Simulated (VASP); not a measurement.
# MoS₂: vacuum levels of a slab or layer

MoS₂, sheet, 3 atoms in the cell. R2SCAN; PAW potentials S, Mo_sv (PBE set).

Crystal: single layer, 2H (trigonal prismatic); Vacuum (Å): 7; k-point spacing in the plane (1/Å): 0.55; In-plane mesh in multiples of three: yes; Dipole correction: yes; Starting cell: layer relaxed first with the same functional.

## Input

INCAR:
```
ALGO = Normal ; AMIN = 0.01
DIPOL = 0.5 0.5 0.5 ; EDIFF = 0.001
ENCUT = 340 ; IDIPOL = 3
ISMEAR = 0 ; KPAR = 4
LASPH = True ; LCHARG = False
LDIPOL = True ; LMIXTAU = True
LREAL = False ; LVACPOTAV = True
LVHAR = True ; LWAVE = False
METAGGA = R2SCAN ; NELM = 120
PREC = Normal ; SIGMA = 0.2
```

KPOINTS:
```
Automatic mesh
0
Gamma
  6 6 1
  0 0 0
```

POSCAR:
```
MoS2
1.0
    3.1847541750      0.0000000000      0.0000000000
    1.5923770876      2.7580780204      0.0000000000
    0.0000000000      0.0000000000     10.1046559100
S Mo
2 1
Direct
    0.0000000000      0.0000000000      0.3463749811
    0.0000000000      0.0000000000      0.6536250189
    0.6666666667      0.6666666667      0.5000058556
```

Commands:
```
cat potpaw_PBE.64/S/POTCAR potpaw_PBE.64/Mo_sv/POTCAR > POTCAR
mpirun -np 4 vasp_std > vasp.out
```

## Result

- Ionisation potential, upper and lower face (eV): 6.08, 6.08
- Electron affinity, upper and lower face (eV): 4.39, 4.39
- Gap on the mesh (eV): 1.69

Ionisation potential: 6.08 eV on both faces.

Electron affinity: 4.39 eV on both faces.

The planar potential still slopes by 0.05, -0.05 eV/Å in the vacuum, so the vacuum levels hang on where they are read.

Limits: The program found no field-free region, so the vacuum level is rough; band edges are those on the mesh, and even and odd meshes hold different points.

VASP 6.6.1 took 7.2 s on 4 cores (Intel Xeon Platinum 8375C @ 2.90GHz (Ice Lake)), a shared host.
